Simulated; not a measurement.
**ScAl₂ (Fd-3m), stationary points along a deformation path**

The calculation used an electronic-structure code, DFT PBE, scalar-relativistic, plane waves, PAW. The runs took a 420 eV cutoff, a Γ-centred 12×12×12 mesh and Gaussian smearing (0.15 eV). No spin polarisation. Energies are free energies at this smearing, counted from the undisturbed cell; pressure is positive in compression.

Zero of the scan (relaxed at this level; it needn't be the usual structure):

```
Sc Al
1.0
     0.00000    3.79330    3.79330
     3.79330    0.00000    3.79330
     3.79330    3.79330    0.00000
Sc Al
2 4
Direct
  0.50000 0.50000 0.50000
  0.75000 0.75000 0.75000
  0.12500 0.12500 0.12500
  0.62500 0.12500 0.12500
  0.12500 0.62500 0.12500
  0.12500 0.12500 0.62500
```

At fixed volume and fractional coordinates, lengths along (0.577, 0.577, 0.577) are scaled against those across it; ρ is that ratio over its starting value. V = 18.194 Å³/atom. Δσ is the stress along the axis less the mean stress across it (compression positive).

```
    ρ  ΔE (meV/atom)  Δσ (GPa) space group
0.500         1330.2     25.86         R-3m
0.710          578.4     33.25         R-3m
1.000            0.0      0.00        Fd-3m
1.410          471.2    -32.88         R-3m
2.000         1728.9    -61.05         R-3m
```

How does the stress give the slope of the energy, and where is the energy stationary?

Along the path d ln(length) is 2/3 d ln ρ on the axis and −1/3 d ln ρ across it, so dE/d ln ρ = −(2/3) V Δσ: the energy falls with ρ where Δσ is positive. Δσ vanishes or changes sign at ρ = 1.000 (Fd-3m), a minimum at 0.0 meV/atom. Pairs of stationary points between two samples would go unseen, and could change a minimum read from distant neighbours into a maximum. At ρ = 1.000 the cell is cubic, where symmetry alone makes the stress isotropic and the slope zero.

Forces appear on the atoms along this scan, and letting them relax would lower the energy and soften the response. In a metal these slopes depend on the k mesh and the smearing.

Cost: 4 of the runs behind this (PBE single point; inputs of 6 atoms) took 9.8 to 28 s of wall time each, on one thread of Arm Neoverse V1. Launch command: `dft run input.yaml --threads 1 --pin off --max-ram 2560MiB --backend cpu --events-out ev --progress --plain --runs-dir out`. The hosts were shared, and the program was a development build.
